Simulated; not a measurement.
Input file:

```yaml
crystal:
  lattice:
    - [3.9120742441, 0.0, 0.0]
    - [0.0, 3.9120742441, 0.0]
    - [0.0, 0.0, 24.8681113662]
  atoms:
    - { symbol: Pt, position: [0.0, 0.5, 0.3418031983], spin: 0.32 }
    - { symbol: Pt, position: [0.5, 0.0, 0.3418031983], spin: 0.32 }
    - { symbol: Fe, position: [0.0, 0.0, 0.4204596387], spin: 3.68 }
    - { symbol: Pt, position: [0.5, 0.5, 0.4204596387], spin: 0.36 }
    - { symbol: Pt, position: [0.0, 0.5, 0.4993922479], spin: 0.39 }
    - { symbol: Pt, position: [0.5, 0.0, 0.4993922479], spin: 0.39 }
    - { symbol: Fe, position: [0.0, 0.0, 0.575054364], spin: 3.66 }
    - { symbol: Pt, position: [0.5, 0.5, 0.5766479974], spin: 0.36 }
    - { symbol: F, position: [0.5, 0.5, 0.6546595509], spin: 1.0 }
basis:
  ecutwfc: 420
kpoints:
  mp_grid: { grid: [7, 7, 1] }
hamiltonian:
  xc: pbe
scf:
  occupations: { method: gaussian, width: 0.1 }
output:
  forces: true
  eigenvalues: true
  populations: true
  write_density: true
  write_potential: true
  elf: true
  volumetric_format: npy
magnetization:
  spin_polarized: true
relax:
  adjacent_minimum: "off"
  f_tol: 0.03
  max_steps: 70
  constraints: [{ sites: [0, 1, 2, 3] }]
efield:
  axis: 3
  dipole_correction: true
  ramp_width: 0.04
```

Command:
```bash
dft run input.yaml --threads 2 --pin off --max-ram 5120MiB --backend cpu --events-out ev --progress --plain --runs-dir out
```

Computed with DFT PBE, scalar-relativistic, plane waves, PAW.

Abridged output:

```
Pseudopotentials: kind: paw
Pseudopotential: Pt, paw, valence charge 18, recommended cutoff 420 eV (normal)
Pseudopotential: Fe, paw, valence charge 16, recommended cutoff 420 eV (normal)
Pseudopotential: F, paw, valence charge 7, recommended cutoff 420 eV (normal)
Functional definition: PBE
Crystal: 9 atoms, lattice volume = 380.590 Å³
Basis set: ecut = 420 eV, 7515 PW (Γ), exchange–correlation on 54×54×360 points (8 copies of the dense FFT grid, shifted against one another)
Bands: 95, of which v1, the nominal top of the filled ones, is band 74 counted from 1 (73 counted from 0)
Symmetry: 8 space group operations
k-points: 10 of 49
Initial density: superposition of atomic densities (neutral atoms: chi_scale 0, normalization atom)
Starting moments: Σ|m| = 10.48 μB on 9 of 9 sites
Initial wavefunctions: pseudopotential atomic-orbital guess
Functional: x = pbe(κ = 0.804, μ = 0.21951497), c = pbe(β = 0.06672455)
SCF iter   1: F=—  HF=-84903.754304 eV  |F-HF|=—  |Δ(HF+E_count)|=         —  Δρ=3.41e-2 (↑2.16e-2 ↓3.41e-2) dr2=8.68e0  dr2_m=9.74e-1  M=8.997 μB ∫|m|=9.166 μB  β_m=1.00  ethr=3.10e-3  p=0.000 e·Å  D=3.58e-7 V/Å  ΔV_dip= 0.00 eV  dr2_dipole=1.13e-1  V_vac-E_F(+/−)=5.54/5.54 eV  ⟨swp⟩=8.0  Hψ=8379  notcnv=0  defer=37
Mixer restart at iter 1: flushing history
efield: sawtooth ramp at fractional position 0.9782 (placed from the atoms, in the widest stretch of the axis that holds none; the zero of the levels goes with the place), width 0.0400; the density the first Hamiltonian is built on has a dipole p = 0.000 e·Å; the dipole correction subtracts the counter field D = 3.58e-7 V/Å, which shifts the + side's vacuum level by  0.00 eV against the − side's; the planar-averaged density in the ramp window peaks in size at 1.2e-5 e/Å³
spin=Collinear: LDOS preconditioning applied to the charge; magnetization (m = ρ↑ − ρ↓) channel mixes plain (no charge-response kernel on spin).
SCF iter   2: F=—  HF=-84903.347157 eV  |F-HF|=—  |Δ(HF+E_count)|=   4.07e-1  Δρ=1.37e-2 (↑1.16e-2 ↓1.37e-2) dr2=2.28e0  dr2_m=1.65e-2  M=8.810 μB ∫|m|=9.155 μB  β_m=0.38  ethr=3.10e-3  p=-0.036 e·Å  D=-1.70e-2 V/Å  ΔV_dip=0.42 eV  dr2_dipole=2.90e-2  V_vac-E_F(+/−)=5.83/5.40 eV  ⟨swp⟩=2.0  Hψ=3208  notcnv=0  defer=229
density mixer auto → msr1: a metal under ldos (density of states about μ 1.96 of a free-electron gas's, 90 screened modes)
SCF iter   3: F=—  HF=-84904.131356 eV  |F-HF|=—  |Δ(HF+E_count)|=   7.84e-1  Δρ=7.72e-3 (↑7.72e-3 ↓5.08e-3) dr2=3.81e-1  dr2_m=5.29e-2  M=8.679 μB ∫|m|=9.123 μB  β_m=0.57  ethr=1.55e-3  p=-0.087 e·Å  D=-4.14e-2 V/Å  ΔV_dip=1.03 eV  dr2_dipole=7.22e-4  V_vac-E_F(+/−)=6.43/5.40 eV  ⟨swp⟩=2.2  Hψ=3071  notcnv=0  defer=232
SCF iter   4: F=—  HF=-84904.515763 eV  |F-HF|=—  |Δ(HF+E_count)|=   3.84e-1  Δρ=2.71e-3 (↑2.71e-3 ↓2.20e-3) dr2=5.30e-2  dr2_m=1.33e-2  M=8.599 μB ∫|m|=9.006 μB  β_m=0.64  ethr=2.59e-4  p=-0.144 e·Å  D=-6.86e-2 V/Å  ΔV_dip=1.71 eV  dr2_dipole=3.41e-4  V_vac-E_F(+/−)=7.07/5.37 eV  ⟨swp⟩=2.0  Hψ=3205  notcnv=0  defer=240
SCF iter   5: F=—  HF=-84904.553039 eV  |F-HF|=—  |Δ(HF+E_count)|=         —  Δρ=2.47e-3 (↑1.91e-3 ↓2.47e-3) dr2=7.77e-3  dr2_m=1.59e-2  M=8.562 μB ∫|m|=8.949 μB  β_m=0.64  ethr=3.61e-5  p=-0.158 e·Å  D=-7.54e-2 V/Å  ΔV_dip=1.87 eV  dr2_dipole=5.58e-4  V_vac-E_F(+/−)=7.30/5.43 eV  ⟨swp⟩=2.0  Hψ=3238  notcnv=0  defer=240
SCF iter   6: F=—  HF=-84904.553951 eV  |F-HF|=—  |Δ(HF+E_count)|=   9.12e-4  Δρ=9.33e-4 (↑9.33e-4 ↓9.09e-4) dr2=1.40e-3  dr2_m=2.74e-3  M=8.563 μB ∫|m|=8.952 μB  β_m=0.80  ethr=5.29e-6  p=-0.161 e·Å  D=-7.67e-2 V/Å  ΔV_dip=1.91 eV  dr2_dipole=3.17e-5  V_vac-E_F(+/−)=7.31/5.40 eV  ⟨swp⟩=3.2  Hψ=3673  notcnv=0  defer=240
SCF iter   7: F=—  HF=-84904.555348 eV  |F-HF|=—  |Δ(HF+E_count)|=   1.40e-3  Δρ=6.95e-4 (↑4.59e-4 ↓6.95e-4) dr2=4.53e-3  dr2_m=5.30e-4  M=8.559 μB ∫|m|=8.947 μB  β_m=0.66  ethr=9.51e-7  p=-0.161 e·Å  D=-7.65e-2 V/Å  ΔV_dip=1.90 eV  dr2_dipole=5.82e-6  V_vac-E_F(+/−)=7.32/5.41 eV  ⟨swp⟩=3.0  Hψ=3607  notcnv=0  defer=240
SCF iter   8: F=—  HF=-84904.554310 eV  |F-HF|=—  |Δ(HF+E_count)|=   1.04e-3  Δρ=1.13e-4 (↑1.09e-4 ↓1.13e-4) dr2=7.61e-5  dr2_m=3.45e-5  M=8.561 μB ∫|m|=8.950 μB  β_m=0.65  ethr=9.51e-7  p=-0.161 e·Å  D=-7.66e-2 V/Å  ΔV_dip=1.91 eV  dr2_dipole=2.64e-6  V_vac-E_F(+/−)=7.31/5.41 eV  ⟨swp⟩=2.2  Hψ=3251  notcnv=0  defer=240
SCF iter   9: F=—  HF=-84904.554294 eV  |F-HF|=—  |Δ(HF+E_count)|=   1.65e-5  Δρ=3.01e-5 (↑2.66e-5 ↓3.01e-5) dr2=1.07e-5  dr2_m=1.15e-6  M=8.561 μB ∫|m|=8.950 μB  β_m=0.66  ethr=5.17e-8  p=-0.161 e·Å  D=-7.68e-2 V/Å  ΔV_dip=1.91 eV  dr2_dipole=1.39e-6  V_vac-E_F(+/−)=7.31/5.40 eV  ⟨swp⟩=3.5  Hψ=3841  notcnv=0  defer=238
SCF iter  10: F=-84904.554291 eV  HF=-84904.554295 eV  |F-HF|=3.93e-6  |Δ(HF+E_count)|=   1.86e-6  Δρ=2.37e-5 (↑7.48e-6 ↓2.37e-5) dr2=4.32e-6  dr2_m=4.86e-7  M=8.561 μB ∫|m|=8.950 μB  ethr=7.29e-9  p=-0.161 e·Å  D=-7.68e-2 V/Å  ΔV_dip=1.91 eV  dr2_dipole=5.80e-7  V_vac-E_F(+/−)=7.31/5.40 eV  ⟨swp⟩=31.8  Hψ=20291  notcnv=0
SCF 1 converged in 10 iterations: F = -84904.554291 eV  dr2 = 4.32e-6
relax step   1: F+E_penalty+E_count = -84904.55429145 eV  Δ(F+E_penalty+E_count) = +0.000e0 eV  max|allowed force component| = 6.384e-1 eV/Å  Δτ_max = 0.0000 Å  (10 SCF iters, dr2 threshold 2.25e-5 eV, accepted)
Initial density: handed on by an earlier stage of this run
Starting moments: Σ|m| = 10.48 μB on 9 of 9 sites; this step starts from the density that it was given
Initial wavefunctions: those handed on with the density
SCF iter   1: F=—  HF=-84904.474937 eV  |F-HF|=—  |Δ(HF+E_count)|=         —  Δρ=1.20e-2 (↑7.35e-3 ↓1.20e-2) dr2=2.42e-1  dr2_m=1.72e-1  M=8.658 μB ∫|m|=9.050 μB  β_m=1.00  ethr=1.51e-4  p=-0.161 e·Å  D=-7.68e-2 V/Å  ΔV_dip=1.91 eV  dr2_dipole=3.30e-2  V_vac-E_F(+/−)=7.35/5.44 eV  ⟨swp⟩=1.9  Hψ=7085  notcnv=0  defer=225
efield: sawtooth ramp at fractional position 0.9782 (handed on by an earlier solve), width 0.0400; the density the first Hamiltonian is built on has a dipole p = -0.161 e·Å; the dipole correction subtracts the counter field D = -7.68e-2 V/Å, which shifts the + side's vacuum level by +1.91 eV against the − side's; the planar-averaged density in the ramp window peaks in size at 1.0e-5 e/Å³
spin=Collinear: LDOS preconditioning applied to the charge; magnetization (m = ρ↑ − ρ↓) channel mixes plain (no charge-response kernel on spin).
SCF iter   2: F=—  HF=-84904.558734 eV  |F-HF|=—  |Δ(HF+E_count)|=   8.38e-2  Δρ=4.94e-3 (↑4.32e-3 ↓4.94e-3) dr2=9.19e-2  dr2_m=2.46e-3  M=8.698 μB ∫|m|=9.068 μB  β_m=0.34  ethr=1.51e-4  p=-0.177 e·Å  D=-8.39e-2 V/Å  ΔV_dip=2.09 eV  dr2_dipole=1.62e-2  V_vac-E_F(+/−)=7.53/5.44 eV  ⟨swp⟩=2.0  Hψ=2640  notcnv=0  defer=230
density mixer auto → msr1: a metal under ldos (density of states about μ 2.03 of a free-electron gas's, 90 screened modes)
SCF iter   3: F=—  HF=-84904.552446 eV  |F-HF|=—  |Δ(HF+E_count)|=   6.29e-3  Δρ=2.77e-3 (↑2.77e-3 ↓2.29e-3) dr2=2.24e-2  dr2_m=4.10e-3  M=8.703 μB ∫|m|=9.076 μB  β_m=0.61  ethr=6.25e-5  p=-0.189 e·Å  D=-8.98e-2 V/Å  ΔV_dip=2.23 eV  dr2_dipole=4.92e-3  V_vac-E_F(+/−)=7.66/5.43 eV  ⟨swp⟩=2.0  Hψ=2567  notcnv=0  defer=233
   ...
SCF iter   6: F=—  HF=-84904.585438 eV  |F-HF|=—  |Δ(HF+E_count)|=   1.09e-5  Δρ=4.27e-5 (↑4.27e-5 ↓2.54e-5) dr2=1.13e-5  dr2_m=2.67e-6  M=8.617 μB ∫|m|=9.000 μB  β_m=0.71  ethr=1.50e-8  p=-0.184 e·Å  D=-8.73e-2 V/Å  ΔV_dip=2.17 eV  dr2_dipole=2.04e-7  V_vac-E_F(+/−)=7.58/5.41 eV  ⟨swp⟩=2.5  Hψ=3422  notcnv=0  defer=229
SCF iter   7: F=-84904.585432 eV  HF=-84904.585436 eV  |F-HF|=4.13e-6  |Δ(HF+E_count)|=   1.47e-6  Δρ=3.49e-5 (↑1.09e-5 ↓3.49e-5) dr2=4.95e-6  dr2_m=1.49e-6  M=8.617 μB ∫|m|=8.999 μB  β_m=0.76  ethr=6.64e-9  p=-0.184 e·Å  D=-8.73e-2 V/Å  ΔV_dip=2.17 eV  dr2_dipole=2.55e-7  V_vac-E_F(+/−)=7.58/5.41 eV  ⟨swp⟩=21.0  Hψ=19091  notcnv=0
SCF iter   8: F=-84904.585436 eV  HF=-84904.585437 eV  |F-HF|=4.36e-7  |Δ(HF+E_count)|=   3.01e-7  Δρ=6.00e-6 (↑4.87e-6 ↓6.00e-6) dr2=5.80e-7  dr2_m=6.61e-9  M=8.617 μB ∫|m|=9.000 μB  β_m=0.69  ethr=3.37e-9  p=-0.184 e·Å  D=-8.73e-2 V/Å  ΔV_dip=2.17 eV  dr2_dipole=9.88e-9  V_vac-E_F(+/−)=7.58/5.41 eV  ⟨swp⟩=14.5  Hψ=15622  notcnv=0
SCF iter   9: F=-84904.585436 eV  HF=-84904.585437 eV  |F-HF|=5.48e-7  |Δ(HF+E_count)|=   1.66e-8  Δρ=8.93e-6 (↑2.26e-6 ↓8.93e-6) dr2=6.11e-7  dr2_m=4.98e-8  M=8.617 μB ∫|m|=9.000 μB  ethr=3.94e-10  p=-0.184 e·Å  D=-8.73e-2 V/Å  ΔV_dip=2.17 eV  dr2_dipole=1.03e-8  V_vac-E_F(+/−)=7.58/5.41 eV  ⟨swp⟩=12.8  Hψ=15138  notcnv=0
SCF 3 converged in 9 iterations: F = -84904.585436 eV  dr2 = 6.11e-7
relax step   3: F+E_penalty+E_count = -84904.58543609 eV  Δ(F+E_penalty+E_count) = -2.673e-2 eV  max|allowed force component| = 8.393e-2 eV/Å  Δτ_max = 0.0958 Å  (9 SCF iters, dr2 threshold 9.77e-6 eV, accepted)
SCF iter   1: F=—  HF=-84904.586354 eV  |F-HF|=—  |Δ(HF+E_count)|=         —  Δρ=8.20e-4 (↑5.14e-4 ↓8.20e-4) dr2=8.88e-4  dr2_m=7.75e-4  M=8.623 μB ∫|m|=9.005 μB  β_m=1.00  ethr=6.10e-6  p=-0.184 e·Å  D=-8.73e-2 V/Å  ΔV_dip=2.17 eV  dr2_dipole=5.54e-5  V_vac-E_F(+/−)=7.59/5.42 eV  ⟨swp⟩=3.0  Hψ=3691  notcnv=0  defer=201
efield: sawtooth ramp at fractional position 0.9782 (handed on by an earlier solve), width 0.0400; the density the first Hamiltonian is built on has a dipole p = -0.184 e·Å; the dipole correction subtracts the counter field D = -8.73e-2 V/Å, which shifts the + side's vacuum level by +2.17 eV against the − side's; the planar-averaged density in the ramp window peaks in size at 1.2e-5 e/Å³
spin=Collinear: LDOS preconditioning applied to the charge; magnetization (m = ρ↑ − ρ↓) channel mixes plain (no charge-response kernel on spin).
SCF iter   2: F=—  HF=-84904.585815 eV  |F-HF|=—  |Δ(HF+E_count)|=   5.39e-4  Δρ=3.48e-4 (↑3.07e-4 ↓3.48e-4) dr2=3.31e-4  dr2_m=1.08e-5  M=8.626 μB ∫|m|=9.008 μB  β_m=0.34  ethr=6.04e-7  p=-0.185 e·Å  D=-8.78e-2 V/Å  ΔV_dip=2.18 eV  dr2_dipole=2.58e-5  V_vac-E_F(+/−)=7.60/5.42 eV  ⟨swp⟩=2.1  Hψ=2945  notcnv=0  defer=202
density mixer auto → msr1: a metal under ldos (density of states about μ 2.03 of a free-electron gas's, 90 screened modes)
SCF iter   3: F=—  HF=-84904.585792 eV  |F-HF|=—  |Δ(HF+E_count)|=   2.31e-5  Δρ=1.90e-4 (↑1.90e-4 ↓1.65e-4) dr2=7.45e-5  dr2_m=1.42e-5  M=8.627 μB ∫|m|=9.009 μB  β_m=0.59  ethr=2.25e-7  p=-0.185 e·Å  D=-8.81e-2 V/Å  ΔV_dip=2.19 eV  dr2_dipole=6.72e-6  V_vac-E_F(+/−)=7.61/5.41 eV  ⟨swp⟩=2.0  Hψ=2657  notcnv=0  defer=205
SCF iter   4: F=—  HF=-84904.585823 eV  |F-HF|=—  |Δ(HF+E_count)|=   3.03e-5  Δρ=2.61e-5 (↑2.35e-5 ↓2.61e-5) dr2=2.49e-6  dr2_m=2.83e-7  M=8.626 μB ∫|m|=9.008 μB  β_m=0.67  ethr=5.07e-8  p=-0.186 e·Å  D=-8.83e-2 V/Å  ΔV_dip=2.19 eV  dr2_dipole=5.03e-7  V_vac-E_F(+/−)=7.61/5.41 eV  ⟨swp⟩=2.1  Hψ=3231  notcnv=0  defer=204
SCF iter   5: F=—  HF=-84904.585824 eV  |F-HF|=—  |Δ(HF+E_count)|=   1.55e-6  Δρ=9.50e-6 (↑9.50e-6 ↓5.31e-6) dr2=1.99e-7  dr2_m=1.02e-7  M=8.626 μB ∫|m|=9.008 μB  β_m=0.68  ethr=1.69e-9  p=-0.186 e·Å  D=-8.83e-2 V/Å  ΔV_dip=2.20 eV  dr2_dipole=4.21e-11  V_vac-E_F(+/−)=7.61/5.41 eV  ⟨swp⟩=2.6  Hψ=3354  notcnv=0  defer=203
SCF iter   6: F=—  HF=-84904.585824 eV  |F-HF|=—  |Δ(HF+E_count)|=   1.82e-7  Δρ=2.47e-6 (↑2.00e-6 ↓2.47e-6) dr2=2.76e-8  dr2_m=1.13e-8  M=8.626 μB ∫|m|=9.008 μB  β_m=0.72  ethr=1.36e-10  p=-0.186 e·Å  D=-8.83e-2 V/Å  ΔV_dip=2.20 eV  dr2_dipole=3.38e-9  V_vac-E_F(+/−)=7.61/5.41 eV  ⟨swp⟩=2.8  Hψ=3498  notcnv=0  defer=203
SCF iter   7: F=-84904.585824 eV  HF=-84904.585824 eV  |F-HF|=1.44e-9  |Δ(HF+E_count)|=   7.74e-8  Δρ=1.39e-6 (↑1.39e-6 ↓1.35e-6) dr2=2.70e-8  dr2_m=3.75e-10  M=8.626 μB ∫|m|=9.008 μB  ethr=1.88e-11  p=-0.186 e·Å  D=-8.83e-2 V/Å  ΔV_dip=2.20 eV  dr2_dipole=7.52e-10  V_vac-E_F(+/−)=7.61/5.41 eV  ⟨swp⟩=16.1  Hψ=15547  notcnv=0
SCF 4 converged in 7 iterations: F = -84904.585824 eV  dr2 = 2.70e-8
relax step   4: F+E_penalty+E_count = -84904.58582446 eV  Δ(F+E_penalty+E_count) = -3.884e-4 eV  max|allowed force component| = 2.771e-2 eV/Å  Δτ_max = 0.0112 Å  (7 SCF iters, accepted)
WARN: The output density's exchange-correlation potential varies sharply where the density is thin. Do not read a vacuum level from v_tot or v_xc, or from such a field of the output density. On a cell that repeats whose density bears no net charge and no dipole along the vacuum's axis use v_es (v_loc + v_h of the components); under efield.dipole_correction with no amplitude use v_es + v_field, which holds any external_charges[].barrier, or the levels of the report's work_function block, which leave it out; under a non-zero efield.amplitude the vacuum is tilted and has no level; on a cell that repeats and bears such a dipole with no correction it is tilted too, and efield.dipole_correction wi ...
an SCF from ferrimagnetic starting moments (0.32, 0.32, -3.68, 0.36, 0.39, 0.39, 3.66, 0.36, 1.00 Bohr magnetons, atom by atom) was not made, so that it is not known whether that order lies lower: the deck asks for what bars it, or types moments that do (magnetization.spin_polarized, in the input reference, names some of the keys), or the run goes by scf.lower_state_search: light, the default, which as a rule tries one only behind a close that has lost an order of both signs, or on which an open d or half-filled 4f shell of a PAW file has lost a moment that was set nearer to Hund's than to what is left; or, under a Hubbard U, one that names an f shell that the input leaves bare beside given  ...
SCF converged after 7 iterations
Magnetization: 8.6264 μB (77.8132 up, 69.1868 down)
Absolute magnetization: 9.0096 μB (∫|ρ↑−ρ↓|, with the PAW one-centre terms)
Spin contamination: 0.3201 ħ² per cell (⟨S²⟩ above its minimum at these occupations)
Per-site moments (μB) at R_I (Å): [(0.28406732, 1.14107986), (0.28406732, 1.14107986), (3.34825363, 1.14107986), (0.30830648, 1.14107986), (0.36879628, 1.10900137), (0.36879628, 1.10900137), (3.34705775, 1.10900137), (0.25090227, 0.80833427), (0.02145640, 0.80833427)]
Free energy (F): -84904.585824 eV
Harris-Foulkes:  -84904.585824 eV  (|F-HF|=1.44e-9)
Internal energy: -84904.540183 eV  (E = F + TS)
E sigma→0 (E₀):  -84904.563004 eV
Entropy (-TS):   -0.045642 eV (-5.071 meV/atom)
Fermi energy:    2.440955 eV
Dipole field:    D = -0.088310 V/Å  (p = -0.185740 e·Å, saw-weighted, corrected)
Work function:   Φ+ = 7.6095 eV   Φ− = 5.4134 eV
Levels:          The Fermi level and band energies are counted from a zero that moves with the ramp; work functions are not
--- Per-component energies (eV) ---
  E_band       = -4011.415641
  E_kinetic    = 4706.575787
  E_local      = -250110.932053  (includes V_loc(G=0)·N_el)
  E_nonlocal   = 1724.889776
  E_hartree    = 122144.952950
  E_xc         = -1875.277928
  E_vxc        = -2207.699745  (∫ρ·V_xc dr)
  E_paw        = -59663.167799  (= ΣΔE_a)
  E_vpaw       = -2404.429199  (= ΣTr[D̂ρ^β])
  E_aug_tail   = 0.005005  (compensation charges beyond the density's cutoff)
  E_efield     = 0.008201  (sawtooth field / dipole correction)
  E_vefield    = -9.726161  (∫n·V_field dr)
  E_ewald      = 98168.405879
  E_smearing   = -0.045642  (= −TS)
--- Forces (eV/Å), atoms counted from 1 ---
  atom   1  Pt     0.00000000     0.00000000     0.63294631
  atom   2  Pt     0.00000000     0.00000000     0.63294631
  atom   3  Fe     0.00000000     0.00000000    -0.90682124
  atom   4  Pt     0.00000000     0.00000000    -0.36109821
  atom   5  Pt     0.00000000     0.00000000     0.00185729
  atom   6  Pt     0.00000000     0.00000000     0.00185729
  atom   7  Fe     0.00000000     0.00000000     0.00089393
  atom   8  Pt     0.00000000     0.00000000    -0.02771336
  atom   9  F      0.00000000     0.00000000     0.02521331
--- Band table (eV; the first three rows and the last of 20) ---
  k-point 0 ↑: bands = ["-96.1819", "-96.1578", "-96.1066", "-96.0247", "-95.4038", "-95.3809", "-87.2656", "-87.1812", "-53.4513", "-53.3105", "-53.2804", "-53.2804", "-53.1045", "-53.1045", "-50.5595", "-50.5595", "-50.5475", "-50.4485", "-50.3703", "-50.3381", "-50.3381", "-50.3190", "-50.2875", "-50.2875", "-50.1353", "-50.1353", "-49.7978", "-49.7978", "-49.5703", "-49.5703", "-49.5434", "-49.5045", "-19.5349", "-6.7361", "-5.0179", "-4.2279", "-3.8032", "-3.5640", "-3.5240", "-3.4879", "-3.4260", "-3.4260", "-2.8458", "-2.6909", "-2.5459", "-2.5009", "-2.2609", "-2.2609", "-1.7703", "-1.3600", "-1.2293", "-1.2293", "-0.9481", "-0.9481", "-0.5996", "-0.5996", "-0.5539", "-0.1945", "0.10 ...
  k-point 1 ↑: bands = ["-96.1807", "-96.1589", "-96.1066", "-96.0248", "-95.4027", "-95.3820", "-87.2656", "-87.1812", "-53.4513", "-53.3105", "-53.2804", "-53.2802", "-53.1045", "-53.1043", "-50.5592", "-50.5489", "-50.5393", "-50.4454", "-50.3820", "-50.3453", "-50.3412", "-50.3212", "-50.2913", "-50.2858", "-50.1356", "-50.1351", "-49.7874", "-49.7870", "-49.5820", "-49.5815", "-49.5412", "-49.5062", "-19.5331", "-6.4873", "-4.8055", "-4.0739", "-3.6354", "-3.4263", "-3.4256", "-3.3530", "-3.3419", "-3.2795", "-2.7625", "-2.5823", "-2.4479", "-2.4260", "-2.2283", "-2.2153", "-1.7494", "-1.3095", "-1.2952", "-1.2166", "-0.9799", "-0.9727", "-0.8024", "-0.6161", "-0.5826", "-0.2718", "-0.1 ...
  k-point 2 ↑: bands = ["-96.1772", "-96.1621", "-96.1068", "-96.0248", "-95.3995", "-95.3852", "-87.2656", "-87.1812", "-53.4514", "-53.3105", "-53.2803", "-53.2797", "-53.1045", "-53.1038", "-50.5549", "-50.5218", "-50.5197", "-50.4366", "-50.4087", "-50.3691", "-50.3478", "-50.3272", "-50.2975", "-50.2862", "-50.1363", "-50.1337", "-49.7580", "-49.7566", "-49.6142", "-49.6128", "-49.5352", "-49.5110", "-19.5290", "-5.7824", "-4.2379", "-3.7245", "-3.2940", "-3.1181", "-3.1046", "-3.0858", "-3.0231", "-2.7752", "-2.6827", "-2.3146", "-2.2959", "-2.1151", "-2.1074", "-2.0026", "-1.8306", "-1.5078", "-1.2328", "-1.1739", "-1.0455", "-0.9596", "-0.9406", "-0.9323", "-0.6337", "-0.4854", "-0.4 ...
  k-point 9 ↓: bands = ["-95.9478", "-95.9465", "-95.9201", "-95.8368", "-95.2313", "-95.2302", "-83.4434", "-83.3779", "-50.4010", "-50.2833", "-50.2368", "-50.2030", "-50.1934", "-50.1290", "-50.0699", "-50.0596", "-50.0370", "-50.0039", "-49.9094", "-49.9088", "-49.6596", "-49.6091", "-49.5624", "-49.5473", "-49.5457", "-49.5139", "-49.4466", "-49.4445", "-49.3711", "-49.3583", "-49.3071", "-49.3058", "-19.4722", "-3.9979", "-3.7449", "-3.7123", "-3.6485", "-3.0111", "-2.7066", "-2.5812", "-2.4789", "-2.0221", "-1.6593", "-1.6103", "-1.4226", "-1.3964", "-1.0085", "-0.9585", "-0.8839", "-0.7962", "-0.6524", "-0.4199", "-0.1608", "-0.1408", "-0.0399", "0.1225", "0.1817", "0.2460", "0.4028" ...
--- Relaxed structure (4 steps of the walk, 4 accepted, 0 SCFs on fresh bases) ---
  F+E_penalty+E_count = -84904.58582446 eV   max|allowed force component| = 2.771e-2 eV/Å
  atoms:
    - { symbol: Pt, position: [0.0, 0.5, 0.34180319] }
    - { symbol: Pt, position: [0.5, 0.0, 0.34180319] }
    - { symbol: Fe, position: [0.0, 0.0, 0.42045963] }
    - { symbol: Pt, position: [0.5, 0.5, 0.42045963] }
    - { symbol: Pt, position: [0.0, 0.5, 0.49964835] }
    - { symbol: Pt, position: [0.5, 0.0, 0.49964835] }
    - { symbol: Fe, position: [0.0, 0.0, 0.57381646] }
    - { symbol: Pt, position: [0.5, 0.5, 0.57932653] }
    - { symbol: F, position: [0.5, 0.5, 0.65812617] }
--- Löwdin populations: 9 sites ---
  site symbol q [e]    m [muB]
     0     Pt     18.0139     0.3155
     1     Pt     18.0139     0.3155
     2     Fe     15.3481     3.2985
     3     Pt     17.9296     0.3272
     4     Pt     17.9770     0.3939
     5     Pt     17.9770     0.3939
     6     Fe     15.2672     3.3473
     7     Pt     17.7542     0.3423
     8      F      7.4809     0.0308
  spilling = 0.008422 (of n_electrons = 147.000000)
```

The relaxation met its thresholds.

Time: 7.3 min on 2 threads of Arm Neoverse N1, with other jobs on the host, peak memory 1.1 GiB.

Spin-orbit coupling is left out, which matters for the bands of heavy elements. Moments started parallel, and an antiferromagnetic order may lie lower.